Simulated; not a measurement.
Computed with DFT PBE, scalar-relativistic, plane waves, PAW. All cells share a 420 eV cutoff and Γ-centred k meshes spaced at most about 0.3 Å⁻¹ (about 0.25 or finer for metals, 2π included). No spin polarisation in the final relaxations.

All energies are static (0 K, no zero-point motion). Lower structures may exist.

Task: Which of these relaxed structures of Sn4As3 is the lowest in energy?
A. Space group R-3m (No. 166), trigonal, a = 4.147 Å, c = 36.852 Å. Sn on its first site is surrounded by 3 As at 2.79 Å and 3 Sn at 3.34 Å; Sn on its second site has 3 As at 2.89 Å and 3 As at 3.07 Å; As on a site of symmetry -3m is surrounded by 6 Sn at 2.89 Å; around As on a site of symmetry 3m lie 3 Sn at 2.79 Å and 3 Sn at 3.07 Å.
B. Space group P-62m (No. 189), hexagonal, a = 5.943 Å, c = 5.753 Å. Sn on a site of symmetry -6 has 6 As at 3.35 Å and 6 Sn at 3.43 Å; Sn on a site of symmetry -62m is surrounded by 3 As at 2.79 Å, 2 Sn at 2.88 Å and 3 As at 3.15 Å; Sn on a second site of symmetry -62m has 2 Sn at 2.88 Å and 6 Sn at 3.43 Å; As is surrounded by 1 Sn at 2.79 Å, 4 As at 2.99 Å, 1 Sn at 3.15 Å and 4 Sn at 3.35 Å.

Result: A. It has space group R-3m (No. 166); the next, B, with space group P-62m (No. 189), lies 0.30 eV/atom higher. Counting As atoms around Sn (those within 1.25 times the shortest such distance or 1.15 times the sum of covalent radii; a plus sign parts nearer from farther groups; the shortest distance is added where it is long for a bond; a slash parts the counts of unlike sites), the lowest has Sn 3/6 and the next has Sn 3+3/6 from 3.4 Å/12 from 4.0 Å.

In R-3m, P-62m an odd number of electrons in the primitive cell allows no gap without spin; a larger cell or a magnetic state could open one. A magnetic state wasn't ruled out in cells without spin, among them R-3m, P-62m. The R-3m cell at 26.1 Å³/atom was relaxed from a cell as deposited in COD. Cells relaxed within their symmetry can be saddle points. Some structure types and database cells were kept out of the candidates from the start, so a known form may be missing.

Of two of the runs behind this (PBE cell relaxation; inputs of 7 atoms), the shorter needed 3 min of wall time and the longer 9.4 min, on one thread of Intel Xeon Platinum 8259CL (Skylake/Cascade Lake). Launch command: `dft run input.yaml --threads 1 --pin off --max-ram 2560MiB --backend cpu --events-out ev --progress --plain --runs-dir out`. The hosts were shared with other jobs. The program was a development build.
